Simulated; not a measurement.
**MnNi3: a trial structure relaxed**

Where does this trial cell of MnNi3 go when cell and atoms are let free?

Method: DFT PBE, scalar-relativistic, plane waves, PAW.

2 further runs of the same task are left out: 1 that didn't finish, 1 set aside as unsound or not needed.

**1. Starting point**

The structure is cubic, space group Pm-3m (No. 221). Conventional cell: a = 3.593 Å, b = 3.593 Å, c = 3.593 Å, α = 90.00°, β = 90.00°, γ = 90.00°. Mn (site symmetry m-3m) has 12 Ni at 2.54 Å as nearest neighbours. Ni (site symmetry 4/mmm) is surrounded by 4 Mn at 2.54 Å and 8 Ni at 2.54 Å.

As a file:

```cif
data_structure
_symmetry_space_group_name_H-M 'P 1'
_symmetry_Int_Tables_number 1
_cell_length_a 3.5930
_cell_length_b 3.5930
_cell_length_c 3.5930
_cell_angle_alpha 90.000
_cell_angle_beta 90.000
_cell_angle_gamma 90.000
_cell_volume 46.38
loop_
_atom_site_label
_atom_site_type_symbol
_atom_site_fract_x
_atom_site_fract_y
_atom_site_fract_z
_atom_site_occupancy
Mn1 Mn 0.00000 0.00000 0.00000 1
Ni1 Ni 0.00000 0.50000 0.50000 1
Ni2 Ni 0.50000 0.00000 0.50000 1
Ni3 Ni 0.50000 0.50000 0.00000 1
```

The start is a polymorph listed in a database, not an invented cell.

**2. A first look at the guess**

input.yaml

```yaml
crystal:
  lattice:
    - [3.59299994, 0.0, 0.0]
    - [0.0, 3.59299994, 0.0]
    - [0.0, 0.0, 3.59299994]
  atoms:
    - { symbol: Mn, position: [0.0, 0.0, 0.0], spin: 4.0 }
    - { symbol: Ni, position: [0.0, 0.5, 0.5], spin: 2.0 }
    - { symbol: Ni, position: [0.5, 0.0, 0.5], spin: 2.0 }
    - { symbol: Ni, position: [0.5, 0.5, 0.0], spin: 2.0 }
basis:
  ecutwfc: 420
kpoints:
  mp_grid: { grid: [6, 6, 6] }
hamiltonian:
  xc: pbe
scf:
  occupations: { method: gaussian, width: 0.1 }
  lower_state_search: "off"
output:
  forces: true
  stress: true
  eigenvalues: true
  populations: true
magnetization:
  spin_polarized: true
```

The run is started by

```console
dft run input.yaml --threads 1 --pin off --max-ram 2560MiB --backend cpu --events-out ev --progress --plain --runs-dir out
```

The log of the run (excerpt; [...] marks lines left out):

```text
[...]
SCF converged after 15 iterations
Magnetization: 4.8815 μB (36.9408 up, 32.0592 down)
Absolute magnetization: 5.3228 μB (∫|ρ↑−ρ↓|, with the PAW one-centre terms)
Spin contamination: 0.1738 ħ² per cell (⟨S²⟩ above its minimum at these occupations)
Per-site moments (μB) at R_I (Å): [(3.244037271388555, 1.0480117817304542), (0.5573529631804132, 1.0480117817304542), (0.5573529631804135, 1.0480117817304542), (0.5573529631804139, 1.0480117817304542)]
Free energy (F): -21418.417989 eV
[...]
E sigma→0 (E₀):  -21418.409330 eV
Entropy (-TS):   -0.017317 eV (-4.329 meV/atom)
Fermi energy:    17.263573 eV
[...]
--- Forces (eV/Å), atoms counted from 1 ---
  atom   1  Mn    -0.00000000     0.00000000     0.00000000
  atom   2  Ni     0.00000000     0.00000000     0.00000000
  atom   3  Ni     0.00000000    -0.00000000    -0.00000000
  atom   4  Ni     0.00000000    -0.00000000     0.00000000
[...]
--- Stress (GPa, compression-positive) ---
       -3.831257      -0.000000       0.000000
       -0.000000      -3.831257       0.000000
        0.000000       0.000000      -3.831257
  P = ⅓ Tr σ = -3.8313 GPa (-38.313 kbar)
--- Band table (eV; the first three rows and the last of 40) ---
[...]
--- Löwdin populations: 4 sites ---
  site symbol       q [e]    m [muB]
     0     Mn     14.7271     3.4602
     1     Ni     17.7946     0.5194
     2     Ni     17.7946     0.5194
     3     Ni     17.7946     0.5194
  spilling = 0.012885 (of n_electrons = 69.000000)
```

Run time: 12 s. Hardware: 1 thread of Intel Xeon Platinum 8259CL at 2.50GHz (Skylake/Cascade Lake), shared host; peak memory 0.42 GiB.

Site by site:

```csv
atom,moment in the atom's sphere (μB),Löwdin electrons
Mn1,3.24,14.73
Ni2,0.56,17.79
Ni3,0.56,17.79
Ni4,0.56,17.79
```

The Löwdin counts miss 0.89 of the 69 electrons, which the atomic orbitals do not span, so they are no charges.

From the probe: pressure -3.8 GPa, largest force 0.00 eV/Å, gap on this mesh none (metal). The coarse relaxation is skipped.

**3. Relaxation on the finer mesh**

input.yaml

```yaml
crystal:
  lattice:
    - [3.59299994, 0.0, 0.0]
    - [0.0, 3.59299994, 0.0]
    - [0.0, 0.0, 3.59299994]
  atoms:
    - { symbol: Mn, position: [0.0, 0.0, 0.0], spin: 3.57 }
    - { symbol: Ni, position: [0.0, 0.5, 0.5], spin: 0.61 }
    - { symbol: Ni, position: [0.5, 0.0, 0.5], spin: 0.61 }
    - { symbol: Ni, position: [0.5, 0.5, 0.0], spin: 0.61 }
basis:
  ecutwfc: 420
kpoints:
  mp_grid: { grid: [14, 14, 14] }
hamiltonian:
  xc: pbe
scf:
  occupations: { method: gaussian, width: 0.1 }
output:
  forces: true
  stress: true
  eigenvalues: true
  populations: true
magnetization:
  spin_polarized: true
relax:
  adjacent_minimum: "off"
  f_tol: 0.01
  max_steps: 80
  cell: { stress_tol: 0.05 }
```

The run is started by

```console
dft run input.yaml --threads 1 --pin off --max-ram 2560MiB --backend cpu --events-out ev --progress --plain --runs-dir out
```

The log of the run:

```text
Warning: RAYON_NUM_THREADS=1 ignored (pool sized by the plan → 1); use --threads N
Engine: dft, x86_64-unknown-linux-gnu
Pseudopotentials: kind: paw
Pseudopotential: Mn, paw, valence charge 15, recommended cutoff 420 eV (normal), Mn.paw
Pseudopotential: Ni, paw, valence charge 18, recommended cutoff 420 eV (normal), Ni.paw
Functional definition: PBE
  parameter kappa = 0.804
  parameter beta = 0.06672455060314922
  exchange = pbe_x(kappa = kappa, mu = beta*pi^2/3)
  correlation = pbe_c(beta = beta)
Crystal: 4 atoms, lattice volume = 46.384 Å³
Basis set: ecut = 420 eV, 925 PW (Γ), exchange–correlation on 50×50×50 points (8 copies of the dense FFT grid, shifted against one another)
Bands: 45, of which v1, the nominal top of the filled ones, is band 35 counted from 1 (34 counted from 0)
Symmetry: 48 space group operations
Space group: Pm-3m (ITA 221), of the structure as read, at distance tolerance 3.6e-5 Å
Magnetic group: BNS 221.92 (UNI 1594), of the structure as read, at distance tolerance 3.6e-5 Å
k-points: 120 of 2744
Non-local potential: Mn, projectors of the file, l = 0: 3, l = 1: 2, l = 2: 3, l = 3: 1
Non-local potential: Ni, projectors of the file, l = 0: 3, l = 1: 2, l = 2: 3, l = 3: 1
PAW form: soft (Blöchl's): semilocal exchange-correlation on the pseudo side does not see the compensation charge
PAW one-centre angular grid: Mn, 590 points (default); XC on 64 Gauss nodes
PAW one-centre angular grid: Ni, 590 points (default); XC on 64 Gauss nodes
Initial density: superposition of atomic densities (chi_scale 0.1, normalization cell)
Starting moments: Σ|m| = 5.4 μB on 4 of 4 sites
Initial wavefunctions: pseudopotential atomic-orbital guess
Functional: x = pbe(κ = 0.804, μ = 0.2195149727645171), c = pbe(β = 0.06672455060314922)
SCF iter   1: F=—  HF=-21415.932176 eV  |F-HF|=—  |Δ(HF+E_count)|=         —  Δρ=5.55e-2 (↑4.02e-2 ↓5.55e-2)  dr2=2.17e0  dr2_m=2.39e-1  M=4.849 μB ∫|m|=5.086 μB  β_m=0.30  ethr=3.10e-3  ⟨swp⟩=5.3  Hψ=33892  notcnv=0  defer=108
Mixer restart at iter 1: flushing history
preconditioner: auto → Kerker (q_TF=auto, 2.915 Å⁻¹)  [metal: Δε(μ)=0.004 eV  Ē_g=7.982 eV  σ=0.100 eV  W_gap=0.03  n_scr=18 (ndim 8)  ℏωp=33.2 eV  f_vac=0.000  D(μ)=4.39/eV (n_scr^D=56)]
spin=Collinear: Kerker preconditioning applied to the charge; magnetization (m = ρ↑ − ρ↓) channel mixes plain (no charge-response kernel on spin).
SCF iter   2: F=—  HF=-21415.555422 eV  |F-HF|=—  |Δ(HF+E_count)|=   3.77e-1  Δρ=2.32e-2 (↑2.32e-2 ↓2.07e-2)  dr2=3.31e-1  dr2_m=9.06e-2  M=4.906 μB ∫|m|=5.177 μB  β_m=0.33  ethr=3.10e-3  ⟨swp⟩=2.7  Hψ=17431  notcnv=0  defer=837
SCF iter   3: F=—  HF=-21416.637973 eV  |F-HF|=—  |Δ(HF+E_count)|=    1.08e0  Δρ=1.94e-2 (↑1.94e-2 ↓1.31e-2)  dr2=1.45e-1  dr2_m=5.16e-2  M=4.954 μB ∫|m|=5.253 μB  β_m=0.60  ethr=4.80e-4  ⟨swp⟩=2.5  Hψ=15252  notcnv=0  defer=837
SCF iter   4: F=—  HF=-21418.155908 eV  |F-HF|=—  |Δ(HF+E_count)|=         —  Δρ=1.97e-2 (↑1.97e-2 ↓1.82e-2)  dr2=4.15e-1  dr2_m=8.44e-3  M=4.955 μB ∫|m|=5.332 μB  β_m=0.60  ethr=2.10e-4  ⟨swp⟩=2.5  Hψ=18203  notcnv=0  defer=854
Mixer restart at iter 4: flushing history
SCF iter   5: F=—  HF=-21418.423299 eV  |F-HF|=—  |Δ(HF+E_count)|=   2.67e-1  Δρ=1.20e-2 (↑9.15e-3 ↓1.20e-2)  dr2=6.67e-2  dr2_m=1.22e-2  M=5.030 μB ∫|m|=5.442 μB  β_m=0.54  ethr=2.10e-4  ⟨swp⟩=2.7  Hψ=22143  notcnv=0  defer=867
SCF iter   6: F=—  HF=-21418.399426 eV  |F-HF|=—  |Δ(HF+E_count)|=   2.39e-2  Δρ=8.15e-3 (↑8.15e-3 ↓7.54e-3)  dr2=8.39e-2  dr2_m=1.29e-3  M=4.972 μB ∫|m|=5.392 μB  β_m=0.61  ethr=9.67e-5  ⟨swp⟩=2.1  Hψ=20801  notcnv=0  defer=875
SCF iter   7: F=—  HF=-21418.422909 eV  |F-HF|=—  |Δ(HF+E_count)|=   2.35e-2  Δρ=2.37e-3 (↑2.37e-3 ↓9.34e-4)  dr2=3.93e-3  dr2_m=4.09e-4  M=4.989 μB ∫|m|=5.428 μB  β_m=0.71  ethr=9.67e-5  ⟨swp⟩=2.0  Hψ=16018  notcnv=0  defer=875
SCF iter   8: F=—  HF=-21418.425844 eV  |F-HF|=—  |Δ(HF+E_count)|=   2.94e-3  Δρ=1.11e-3 (↑5.71e-4 ↓1.11e-3)  dr2=3.52e-4  dr2_m=1.65e-4  M=4.993 μB ∫|m|=5.440 μB  β_m=0.85  ethr=5.70e-6  ⟨swp⟩=2.1  Hψ=15149  notcnv=0  defer=873
SCF iter   9: F=—  HF=-21418.426184 eV  |F-HF|=—  |Δ(HF+E_count)|=   3.40e-4  Δρ=7.81e-4 (↑7.81e-4 ↓2.46e-4)  dr2=3.38e-4  dr2_m=4.49e-5  M=4.994 μB ∫|m|=5.445 μB  β_m=0.71  ethr=5.10e-7  ⟨swp⟩=2.2  Hψ=15265  notcnv=0  defer=873
SCF iter  10: F=—  HF=-21418.426205 eV  |F-HF|=—  |Δ(HF+E_count)|=   2.09e-5  Δρ=1.48e-4 (↑1.48e-4 ↓7.70e-5)  dr2=1.11e-5  dr2_m=1.76e-6  M=4.991 μB ∫|m|=5.444 μB  β_m=0.71  ethr=4.90e-7  ⟨swp⟩=2.0  Hψ=15965  notcnv=0  defer=873
SCF iter  11: F=—  HF=-21418.426209 eV  |F-HF|=—  |Δ(HF+E_count)|=   4.33e-6  Δρ=9.94e-5 (↑9.94e-5 ↓7.61e-5)  dr2=8.07e-6  dr2_m=1.04e-6  M=4.991 μB ∫|m|=5.444 μB  β_m=0.85  ethr=1.62e-8  ⟨swp⟩=1.7  Hψ=12597  notcnv=0  defer=873
SCF iter  12: F=—  HF=-21418.426210 eV  |F-HF|=—  |Δ(HF+E_count)|=   6.36e-7  Δρ=2.69e-5 (↑2.69e-5 ↓2.28e-5)  dr2=7.18e-7  dr2_m=4.30e-8  M=4.991 μB ∫|m|=5.445 μB  β_m=0.93  ethr=1.17e-8  ⟨swp⟩=2.0  Hψ=15039  notcnv=0  defer=873
SCF iter  13: F=—  HF=-21418.426209 eV  |F-HF|=—  |Δ(HF+E_count)|=   6.10e-8  Δρ=3.83e-6 (↑3.49e-6 ↓3.83e-6)  dr2=1.71e-8  dr2_m=1.24e-10  M=4.991 μB ∫|m|=5.445 μB  β_m=0.96  ethr=1.04e-9  ⟨swp⟩=2.0  Hψ=14167  notcnv=0  defer=873
SCF iter  14: F=-21418.426209 eV  HF=-21418.426209 eV  |F-HF|=1.87e-8  |Δ(HF+E_count)|=   3.71e-9  Δρ=5.01e-6 (↑2.10e-6 ↓5.01e-6)  dr2=2.10e-8  dr2_m=1.47e-9  M=4.991 μB ∫|m|=5.445 μB  ethr=2.48e-11  ⟨swp⟩=7.3  Hψ=44783  notcnv=0
SCF 1 converged in 14 iterations: F = -21418.426209 eV  dr2 = 2.10e-8
relax step   1: F+E_penalty+E_count = -21418.42620946 eV  Δ(F+E_penalty+E_count) = +0.000e0 eV  max|allowed force component| = 4.917e-29 eV/Å  Δτ_max = 0.0000 Å  P = -3.659 GPa  Ω = 46.384 Å³  (14 SCF iters, dr2 threshold 1.00e-7 eV, accepted)
[... 16 lines left out ...]
relax step   2: F+E_penalty+E_count = -21418.43576918 eV  Δ(F+E_penalty+E_count) = -9.560e-3 eV  max|allowed force component| = 5.391e-30 eV/Å  Δτ_max = 0.0000 Å  P = -1.726 GPa  Ω = 45.830 Å³  energy of the carried Pulay correction = +2.067e-4 eV  (8 SCF iters, dr2 threshold 4.00e-7 eV, accepted)
[... 12 lines left out ...]
relax step   3: F+E_penalty+E_count = -21418.43846736 eV  Δ(F+E_penalty+E_count) = -2.698e-3 eV  max|allowed force component| = 1.900e-29 eV/Å  Δτ_max = 0.0000 Å  P = +0.079 GPa  Ω = 45.347 Å³  energy of the carried Pulay correction = +3.891e-4 eV  (8 SCF iters, dr2 threshold 4.00e-7 eV, accepted)
[... 11 lines left out ...]
relax step   4: F+E_penalty+E_count = -21418.43846439 eV  Δ(F+E_penalty+E_count) = +2.972e-6 eV  max|allowed force component| = 1.486e-29 eV/Å  Δτ_max = 0.0000 Å  P = -0.003 GPa  Ω = 45.368 Å³  energy of the carried Pulay correction = +3.811e-4 eV  (7 SCF iters, dr2 threshold 1.57e-8 eV, accepted)
[... 15 lines left out ...]
relax step   5: F+E_penalty+E_count = -21418.43804633 eV  Δ(F+E_penalty+E_count) = +4.181e-4 eV  max|allowed force component| = 1.131e-29 eV/Å  Δτ_max = 0.0000 Å  P = +0.010 GPa  Ω = 45.368 Å³  stress off target by 9.98e-3 GPa  SCF on the basis re-selected at this cell (its energy is not comparable with the rows above)  (10 SCF iters)
basis re-selected at this cell: Δ(F+E_penalty+E_count) = +4.181e-4 eV, ΔP = +0.013 GPa vs the last step (what re-selecting the basis moved, of the pressure what is left beyond the Pulay correction that the steps carried, after the strain that the cell walked since its last selection, with what the two solves' SCF thresholds leave and, on support functions, any second-order correction that the steps lacked; it is no measure of the basis error at this ecutwfc). The dense FFT grid was sized anew with the basis: this SCF ran on 24×24×24 points, the steps before it on 25×25×25, so part of this shift can come from that change (see relax.cell in the input reference). This SCF's stress stands 9.98e-3 GPa from its target on what of the cell is left free (relax.cell.stress_tol is 5.00e-2 GPa) and its largest allowed force component is 1.13e-29 eV/Å (relax.f_tol is 1.00e-2 eV/Å): within both
SCF converged after 10 iterations
Magnetization: 4.9059 μB (36.9530 up, 32.0470 down)
Absolute magnetization: 5.3445 μB (∫|ρ↑−ρ↓|, with the PAW one-centre terms)
Spin contamination: 0.1595 ħ² per cell (⟨S²⟩ above its minimum at these occupations)
Per-site moments (μB) at R_I (Å): [(3.174805489864127, 1.0403002033473547), (0.5897551562606009, 1.0403002033473547), (0.5897551562606008, 1.0403002033473547), (0.5897551562605999, 1.0403002033473547)]
Free energy (F): -21418.438046 eV
Harris-Foulkes:  -21418.438046 eV  (|F-HF|=2.91e-11)
Internal energy: -21418.420274 eV  (E = F + TS)
E sigma→0 (E₀):  -21418.429160 eV
Entropy (-TS):   -0.017773 eV (-4.443 meV/atom)
Fermi energy:    17.733053 eV
--- Per-component energies (eV) ---
  E_band       = -1063.042885
  E_kinetic    = 1150.562762
  E_local      = -12211.971486  (includes V_loc(G=0)·N_el)
  E_nonlocal   = 2149.361149
  E_hartree    = 5098.732804
  E_xc         = -368.309675
  E_vxc        = -473.846043  (∫ρ·V_xc dr)
  E_paw        = -6189.753093  (= ΣΔE_a)
  E_vpaw       = -1874.615960  (= ΣTr[D̂ρ^β])
  E_aug_tail   = 0.001336  (compensation charges beyond the density's cutoff)
  E_ewald      = -11047.044070
  E_smearing   = -0.017773  (= −TS)
  E_closure    = 0.000000  (closes the sum)
  Σ components = -21418.438046   (vs F -21418.438046, Δ=0.00e0)
--- Forces (eV/Å), atoms counted from 1 ---
  atom   1  Mn     0.00000000     0.00000000     0.00000000
  atom   2  Ni    -0.00000000     0.00000000     0.00000000
  atom   3  Ni    -0.00000000     0.00000000    -0.00000000
  atom   4  Ni     0.00000000    -0.00000000     0.00000000
  max |Σ_I F_I| component: 1.37e-29 eV/Å
--- Stress (GPa, compression-positive) ---
        0.009980       0.000000      -0.000000
        0.000000       0.009980      -0.000000
       -0.000000      -0.000000       0.009980
  P = ⅓ Tr σ = 0.0100 GPa (0.100 kbar)
--- Band table (eV; the first three rows and the last of 240) ---
  k-point 0 ↑: bands = ["-85.7598", "-85.7321", "-85.7321", "-62.7643", "-46.1909", "-46.1909", "-46.1909", "-46.1152", "-46.1152", "-46.1152", "-46.0643", "-46.0643", "-46.0643", "-31.5052", "-31.5052", "-31.5052", "8.9681", "12.9021", "12.9021", "13.4598", "13.6327", "13.6327", "13.6327", "15.4851", "15.4851", "15.4851", "16.6214", "16.6214", "17.1160", "17.2825", "17.2825", "17.2825", "17.5148", "17.5148", "17.8806", "17.8806", "17.8806", "20.1789", "20.1789", "20.1789", "26.8714", "26.8714", "27.3693", "31.6992", "31.6992"]
[... 3 lines left out ...]
--- Relaxed structure (4 steps of the walk, 4 accepted, 1 SCFs on fresh bases) ---
  F+E_penalty+E_count = -21418.43804633 eV   max|allowed force component| = 1.131e-29 eV/Å   (the final SCF, on the basis selected at the relaxed cell)
  cell:  # Å, volume = 45.3680 Å³
    - [3.566561591547437, 2.9691419975969883e-34, 3.851859888774472e-34]
    - [4.253095293855145e-34, 3.566561591547437, 1.4444474582904269e-34]
    - [1.2839532962581572e-34, 1.4444474582904269e-34, 3.566561591547437]
  atoms:
    - { symbol: Mn, position: [4.4668567968976346e-36, -1.395892749042552e-37, 2.79178549818032e-37] }
    - { symbol: Ni, position: [7.039260416969816e-47, 0.5, 0.5] }
    - { symbol: Ni, position: [0.5, -5.583570996122575e-37, 0.5] }
    - { symbol: Ni, position: [0.5, 0.5, -4.187678247199363e-37] }
--- Löwdin populations: 4 sites ---
  site symbol       q [e]    m [muB]
     0     Mn     14.7497     3.3912
     1     Ni     17.7918     0.5535
     2     Ni     17.7918     0.5535
     3     Ni     17.7918     0.5535
  spilling = 0.012679 (of n_electrons = 69.000000)
```

Run time: 4.6 min. Hardware: 1 thread of Intel Xeon Platinum 8259CL at 2.50GHz (Skylake/Cascade Lake), shared host; peak memory 0.69 GiB.

Relaxation path:

| step | energy from step 1 (eV/cell) | largest force component (eV/Å) | pressure (GPa) | volume (Å³) |
| --- | --- | --- | --- | --- |
| 1 | 0.0000 | 0.0000 | -3.66 | 46.38 |
| 2 | -0.0096 | 0.0000 | -1.73 | 45.83 |
| 3 | -0.0123 | 0.0000 | 0.08 | 45.35 |
| 4 | -0.0123 | 0.0000 | 0.00 | 45.37 |
| 5 | -0.0118 | 0.0000 | 0.01 | 45.37 |

Step 1 is the start. Step 5 repeats the geometry before it on a plane-wave basis chosen anew for that cell, so its energy need not be comparable with the rows above.

|  | before | after | change |
| --- | --- | --- | --- |
| a (Å) | 3.593 | 3.567 | -0.7 % |
| b (Å) | 3.593 | 3.567 | -0.7 % |
| c (Å) | 3.593 | 3.567 | -0.7 % |
| volume (Å³/atom) | 11.60 | 11.34 | -2.2 % |
| shortest distance (Å) | 2.541 | 2.522 | -0.7 % |
| space group (0.01 Å) | Pm-3m | Pm-3m | same |

Forces and stress were held to the start's 48 operations: a distortion of lower symmetry was not tested.

Per atom:

```csv
atom,moment in the atom's sphere (μB),Löwdin electrons
Mn1,3.17,14.75
Ni2,0.59,17.79
Ni3,0.59,17.79
Ni4,0.59,17.79
```

The Löwdin counts miss 0.88 of the 69 electrons, which the atomic orbitals do not span, so they are no charges.

**4. Changed: dispersion d3bj, chi_scale 0.0**

input.yaml

```yaml
crystal:
  lattice:
    - [3.5665615915, 0.0, 0.0]
    - [0.0, 3.5665615915, 0.0]
    - [0.0, 0.0, 3.5665615915]
  atoms:
    - { symbol: Mn, position: [0.0, 0.0, 0.0], spin: 3.57 }
    - { symbol: Ni, position: [0.0, 0.5, 0.5], spin: 0.61 }
    - { symbol: Ni, position: [0.5, 0.0, 0.5], spin: 0.61 }
    - { symbol: Ni, position: [0.5, 0.5, 0.0], spin: 0.61 }
basis:
  ecutwfc: 420
kpoints:
  mp_grid: { grid: [14, 14, 14] }
hamiltonian:
  xc: pbe
  dispersion: d3bj
scf:
  occupations: { method: gaussian, width: 0.1 }
  initial_density: { chi_scale: 0.0 }
output:
  forces: true
  eigenvalues: true
  stress: true
magnetization:
  spin_polarized: true
```

The run is started by

```console
dft run input.yaml --threads 1 --pin off --max-ram 2560MiB --backend cpu --events-out ev --progress --plain --runs-dir out
```

The log of the run (excerpt; [...] marks lines left out):

```text
Warning: RAYON_NUM_THREADS=1 ignored (pool sized by the plan → 1); use --threads N
[...]
[... 4 set-up lines as earlier in the session ...]
[...]
Crystal: 4 atoms, lattice volume = 45.368 Å³
Basis set: ecut = 420 eV, 895 PW (Γ), exchange–correlation on 48×48×48 points (8 copies of the dense FFT grid, shifted against one another)
Bands: 45, of which v1, the nominal top of the filled ones, is band 35 counted from 1 (34 counted from 0)
[... 2 set-up lines as earlier in the session ...]
Magnetic group: BNS 221.92 (UNI 1594), of the structure as read, at distance tolerance 3.6e-5 Å
k-points: 120 of 2744
[...]
Starting moments: Σ|m| = 5.4 μB on 4 of 4 sites
[...]
Absolute magnetization: 5.3445 μB (∫|ρ↑−ρ↓|, with the PAW one-centre terms)
Spin contamination: 0.1594 ħ² per cell (⟨S²⟩ above its minimum at these occupations)
Per-site moments (μB) at R_I (Å): [(3.174809258835643, 1.0403002033335182), (0.5897664882924218, 1.0403002033335182), (0.5897664882924208, 1.0403002033335182), (0.5897664882924205, 1.0403002033335182)]
Free energy (F): -21420.121851 eV
[...]
E sigma→0 (E₀):  -21420.112965 eV
Entropy (-TS):   -0.017772 eV (-4.443 meV/atom)
Fermi energy:    17.733055 eV
[...]
--- Forces (eV/Å), atoms counted from 1 ---
  atom   1  Mn    -0.00000000    -0.00000000     0.00000000
  atom   2  Ni     0.00000000    -0.00000000    -0.00000000
  atom   3  Ni     0.00000000    -0.00000000    -0.00000000
  atom   4  Ni     0.00000000    -0.00000000     0.00000000
[...]
--- Stress (GPa, compression-positive) ---
       -6.065520       0.000000      -0.000000
        0.000000      -6.065520      -0.000000
       -0.000000       0.000000      -6.065520
  P = ⅓ Tr σ = -6.0655 GPa (-60.655 kbar)
--- Band table (eV; the first three rows and the last of 240) ---
[...]
```

Wall time 62 s (1 thread of Intel Xeon Platinum 8259CL at 2.50GHz (Skylake/Cascade Lake), shared host); peak memory 0.73 GiB.

```csv
run,ending,energy change,pressure (GPa),gap (eV),abs. moment (μB),force (eV/Å),cycles,time
step 3,converged,0,0.0,0.00,5.34,0.00,-,4.6 min
variant,converged,-421.0 meV/atom (offset of the dispersion model),-6.1,0.00,5.34,0.00,13,62 s
```

Changing the dispersion term and start moves the energy by -421.0 meV/atom, and the pressure goes from 0.0 to -6.1 GPa. The dispersion term adds attraction between atoms and pulls the pressure down.

**5. Results**

```
                              quantity                                                                      value
symmetry at the end (tolerance 0.05 Å)                                                space group Pm-3m (No. 221)
                     conventional cell  a = 3.567 Å, b = 3.567 Å, c = 3.567 Å, α = 90.00°, β = 90.00°, γ = 90.00°
                                volume                                                              11.34 Å³/atom
              energy over the elements                                                              -0.10 eV/atom
                       gap on the mesh                                                               none (metal)
                          total moment                                                               4.91 μB/cell
```

What this shows: The space group Pm-3m (No. 221) is kept, and the volume per atom shrinks by 2.2 % from the first guess. A negative formation energy is needed for stability but isn't enough; other structures and compounds were not set against it here. No finished test with a distortion of lower symmetry is shown, so the end may be a saddle point. Other magnetic orders were not searched.
